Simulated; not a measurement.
A run of the program is set up as follows.

File input.yaml:

```yaml
crystal:
  lattice:
    - [-1.9001893235, 1.9001893235, 5.5070500327]
    - [1.9001893235, -1.9001893235, 5.5070500327]
    - [1.9001893235, 1.9001893235, -5.5070500327]
  atoms:
    - { symbol: La, position: [0.0, 0.0, 0.0] }
    - { symbol: Co, position: [0.25, 0.75, 0.5], spin: 3.5 }
    - { symbol: Co, position: [0.75, 0.25, 0.5], spin: 3.5 }
    - { symbol: P, position: [0.64965091, 0.64965091, 0.0] }
    - { symbol: P, position: [0.35034909, 0.35034909, 0.0] }
hamiltonian:
  xc: pbesol
  pseudopotentials: { kind: paw }
magnetization:
  spin_polarized: true
kpoints:
  mp_grid: { grid: [10, 10, 10] }
scf:
  occupations: { method: fermi_dirac, width: 0.05 }
output:
  forces: true
  stress: true
  eigenvalues: true
```

Potentials or basis: built-in PAW.

The run is started by

```console
$ dft run input.yaml --threads 2 --pin off --max-ram 5632MiB --backend cpu --events-out ev --progress --plain --runs-dir out
```

Predict the absolute moment.

1.15 μB per cell.

What does it give for the net moment?

1.05 μB per cell.

Predict the band gap on the k mesh.

none (metal or under the smearing width).

Forces in eV/Å, atoms in the order of the input:
```
La   0.000  0.000  0.000
Co   0.000  0.000  0.000
Co   0.000  0.000  0.000
P    0.000  0.000 -0.295
P    0.000  0.000  0.295
```

Caveat: the PAW data sets come from PBE, with cores solved anew for the run's functional, which leaves a small shift of forces and pressure. The run has no spin-orbit coupling, so splittings on La are missing.
